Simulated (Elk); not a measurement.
## LiH (Fm-3m): loss function against momentum transfer

```
CELL_PARAMETERS angstrom
0.00000 2.03675 2.03675
2.03675 0.00000 2.03675
2.03675 2.03675 0.00000
ATOMIC_POSITIONS crystal
Li 0.00000 0.00000 0.00000
H 0.50000 0.50000 0.50000
```

The conventional cell has a = 4.074 Å, b = 4.074 Å, c = 4.074 Å, α = 90.00°, β = 90.00°, γ = 90.00°. Li (atom 1) has 6 H at 2.04 Å as nearest neighbours. H (atom 2) has 6 Li at 2.04 Å as nearest neighbours.

Level of theory, where no other is named: LDA, all-electron APW+lo in Elk 11.2.3 with local patches, scalar-relativistic. k mesh 10×10×10, line width of 0.136 eV, RKmax 7.5. Cell and positions are as listed in the database, not relaxed.

Random-phase approximation with local fields up to 1.8 bohr⁻¹ and an energy cutoff (emaxrf) of 31 eV, q along [111], window to 20 eV, curves smoothed by a further Gaussian of 0.3 eV.

Question: Where does the highest loss peak inside the window lie at each momentum transfer?

Answer: 

```tsv
q (Å⁻¹)	peak (eV)	height
0.267	15.19	2.24
0.534	16.12	2.06
0.801	16.00	1.83
```

The highest peak can change from one feature to another as q grows.

Question: Tabulate −Im 1/ε(q, E).

Answer: 

| E (eV) | q = 0.27 | q = 0.53 | q = 0.80 |
| --- | --- | --- | --- |
| 0.6 | 0.001 | 0.001 | 0.001 |
| 1.0 | 0.002 | 0.002 | 0.001 |
| 1.4 | 0.003 | 0.002 | 0.002 |
| 1.8 | 0.004 | 0.003 | 0.002 |
| 2.2 | 0.006 | 0.004 | 0.003 |
| 2.6 | 0.011 | 0.005 | 0.004 |
| 3.0 | 0.026 | 0.008 | 0.005 |
| 3.4 | 0.065 | 0.015 | 0.006 |
| 3.8 | 0.114 | 0.036 | 0.009 |
| 4.2 | 0.136 | 0.075 | 0.016 |
| 4.6 | 0.135 | 0.124 | 0.039 |
| 5.0 | 0.138 | 0.149 | 0.088 |
| 5.4 | 0.144 | 0.150 | 0.146 |
| 5.8 | 0.160 | 0.174 | 0.173 |
| 6.2 | 0.172 | 0.187 | 0.192 |
| 6.6 | 0.169 | 0.172 | 0.208 |
| 7.0 | 0.181 | 0.161 | 0.200 |
| 7.4 | 0.200 | 0.170 | 0.185 |
| 7.8 | 0.231 | 0.196 | 0.186 |
| 8.2 | 0.289 | 0.243 | 0.210 |
| 8.6 | 0.347 | 0.276 | 0.243 |
| 9.0 | 0.368 | 0.342 | 0.261 |
| 9.4 | 0.426 | 0.425 | 0.293 |
| 9.8 | 0.599 | 0.453 | 0.391 |
| 10.2 | 0.779 | 0.576 | 0.428 |
| 10.6 | 0.801 | 0.738 | 0.525 |
| 11.0 | 0.849 | 0.733 | 0.634 |
| 11.4 | 0.871 | 0.737 | 0.627 |
| 11.8 | 0.919 | 0.776 | 0.658 |
| 12.2 | 0.981 | 0.884 | 0.673 |
| 12.6 | 1.068 | 0.962 | 0.602 |
| 13.0 | 1.210 | 1.037 | 0.673 |
| 13.4 | 1.375 | 1.042 | 0.865 |
| 13.8 | 1.612 | 1.247 | 0.952 |
| 14.2 | 1.775 | 1.586 | 1.050 |
| 14.6 | 1.984 | 1.679 | 1.246 |
| 15.0 | 2.205 | 1.869 | 1.491 |
| 15.4 | 2.199 | 1.930 | 1.591 |
| 15.8 | 2.108 | 1.998 | 1.796 |
| 16.2 | 1.989 | 2.063 | 1.799 |
| 16.6 | 1.738 | 1.921 | 1.738 |
| 17.0 | 1.561 | 1.712 | 1.784 |
| 17.4 | 1.350 | 1.416 | 1.697 |
| 17.8 | 1.043 | 1.134 | 1.420 |
| 18.2 | 0.882 | 1.079 | 1.154 |
| 18.6 | 0.766 | 0.888 | 0.940 |
| 19.0 | 0.694 | 0.697 | 0.829 |
| 19.4 | 0.596 | 0.658 | 0.716 |
| 19.8 | 0.451 | 0.567 | 0.724 |

Caveats: semilocal gaps are low, and what follows the gap (onsets, screening, light masses) shifts with it; this read-out of Elk was held against a second program or published values on a few crystals only; spectra summed at the mesh points alone; local fields cut at few waves; the k mesh is coarse, so small wiggles aren't features, and a higher peak can lie above the window.

Time and hardware: 3 timed runs behind this (inputs of 2 atoms) needed 11 to 12 s of wall time each, on one thread of Arm Neoverse V1. Launch command: `OMP_NUM_THREADS=1 elk`. The hosts were shared with other jobs.
